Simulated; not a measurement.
## Ba3BAsO3: reading a single point

```yaml
crystal:
  lattice:
    - [5.53746, 0.00000, 0.00000]
    - [-2.76873, 4.79558, 0.00000]
    - [0.00000, 0.00000, 13.62929]
  atoms:
    - { symbol: As, position: [0.00000, 0.00000, 0.00000] }
    - { symbol: As, position: [0.00000, 0.00000, 0.50000] }
    - { symbol: O, position: [0.52250, 0.04500, 0.25000] }
    - { symbol: O, position: [0.47750, 0.52250, 0.75000] }
    - { symbol: O, position: [0.95500, 0.47750, 0.25000] }
    - { symbol: O, position: [0.47750, 0.95500, 0.75000] }
    - { symbol: O, position: [0.52250, 0.47750, 0.25000] }
    - { symbol: O, position: [0.04500, 0.52250, 0.75000] }
    - { symbol: Ba, position: [0.33333, 0.66667, 0.09945] }
    - { symbol: Ba, position: [0.66667, 0.33333, 0.59945] }
    - { symbol: Ba, position: [0.33333, 0.66667, 0.40055] }
    - { symbol: Ba, position: [0.66667, 0.33333, 0.90055] }
    - { symbol: B, position: [0.33333, 0.66667, 0.75000] }
    - { symbol: B, position: [0.66667, 0.33333, 0.25000] }
    - { symbol: Ba, position: [0.00000, 0.00000, 0.25000] }
    - { symbol: Ba, position: [0.00000, 0.00000, 0.75000] }
```

The numbers come from plane-wave PAW DFT: r2SCAN, no spin polarisation, 500 eV, 6×6×2 Γ-centred k points, fermi-dirac occupations (width 0.1 eV). Nothing was relaxed.

Task: Where is the largest force?

Result: The largest is on O7 (and as large on other atoms): 0.27 eV/Å, components (-0.23, 0.14, 0.00). It makes 180° with the line to a nearest neighbour, B14 at 1.38 Å, pointing away from it.

Task: What is the band gap?

Result: The gap is 1.73 eV, indirect (the least direct gap found is 1.97 eV).

Task: What does the stress say?

Result: The pressure is 0.8 GPa (compression positive), so with the atoms held at these fractions the cell would first expand.

Task: Is it stable against the elements?

Result: -2.54 eV an atom against the elements' usual phases (free molecules for gases, crystals otherwise, with no correction for O₂ or N₂), so it is bound against them; other compounds may still compete. Relaxing would lower it.

Task: How is the charge shared?

Result: Bader charges in e: Ba +1.46, B +2.40, As -1.95, O -1.61. In the mean B gives up most and As takes most.

Origin: a database entry at a rescaled volume.

Time and hardware: the run behind this (16 atoms in its input) needed 2 min of wall time on one thread (processor not recorded). The program was a development build.
